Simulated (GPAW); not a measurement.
Crystal: TaTi3.

```xyz
4
Lattice="0.0000 3.2665 3.2665 3.2665 0.0000 3.2665 3.2665 3.2665 0.0000" Properties=species:S:1:pos:R:3 pbc="T T T"
Ta    0.0000    0.0000    0.0000
Ti    3.2665    3.2665    3.2665
Ti    4.8998    4.8998    4.8998
Ti    1.6333    1.6333    1.6333
```

The cell comes from a database or a generator and needn't be the stable form of this composition.

Base run:

```yaml
Program: GPAW 26.7.0
Functional: LDA
Potentials_or_basis: the program's PAW data sets (release 1.2.1) made for this functional
Cutoff: 600 eV
Basis: pw
k_mesh: 7 × 7 × 7
Occupations: fermi-dirac, width 0.05 eV
Spin: no spin polarisation
```

Its results: pressure -9.9 GPa.

Problem. The run is repeated on the same cell with these changes: functional from LDA to PBEsol; potentials or basis from the program's PAW data sets (release 1.2.1) made for this functional to PAW data sets generated in the run's folder for this functional. What comes out?

Solution. Pressure -5.3 GPa.

Wall time of the runs with 4 atoms in the input: LDA band structure, 3.3 min; PBEsol band structure, 3.4 min. They ran on one thread of Arm Neoverse V1. The times give a sense of scale, and aren't a controlled comparison. The hosts were shared with other jobs.
